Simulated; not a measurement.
## Coordination and energy in low-dimensional Al

Theory: DFT PBEsol, scalar-relativistic, plane waves, PAW.

Cutoff 420 eV, Γ-centred meshes of like density (1×1×19 for the 17-atom cell), Gaussian smearing of 0.05 eV, energies at zero smearing and 0 K, each start's symmetry kept, no spin polarisation.

Bulk Al (Fm-3m) has 12 nearest neighbours at 2.84 Å and a cohesive energy of 3.81 eV against the spin-polarised free atom. These structures stand in vacuum and were relaxed; neighbours count within 1.1 bulk bonds.

```json
{"start": "[110] wire, 18 host atoms a period", "atoms × neighbours": "4×5, 2×7, 4×8, 4×11, 4×12", "mean bond (Å)": "2.79", "energy over bulk (eV/atom)": "0.44"}
{"start": "[110] wire, 17 host atoms a period", "atoms × neighbours": "2×5, 1×6, 4×7, 2×9, 2×10, 2×11, 4×12", "mean bond (Å)": "2.79", "energy over bulk (eV/atom)": "0.42"}
```

Task: Compare two estimates without free parameters: bonds of fixed strength, and a band energy that grows as the square root of coordination.

Result: With fixed bonds an atom with z neighbours loses E_coh(1 − z/12); in the second-moment picture the band narrows as √z and it loses E_coh(1 − √(z/12)). Averaged over the atoms, in eV:
```csv
start,fixed bonds,square root,computed
"[110] wire, 18 host atoms a period",1.02,0.59,0.44
"[110] wire, 17 host atoms a period",0.97,0.55,0.42
```

The rms misses are 0.56 and 0.14 eV. Fixed bonds overshoot every row: the bonds that remain grow stronger when neighbours are missing, which the square root captures in part, and the bonds shorten by up to 2 %. Even the square root lies above every computed value, since it holds bond lengths fixed and knows nothing of shells, hybridisation or moments.

Each run keeps its start's symmetry and one magnetic start, so lower states can exist.

Cost: 2 runs of about 28 core-minutes in all, on Intel Xeon Processor @ 2.50GHz (Skylake/Cascade Lake) (shared hosts).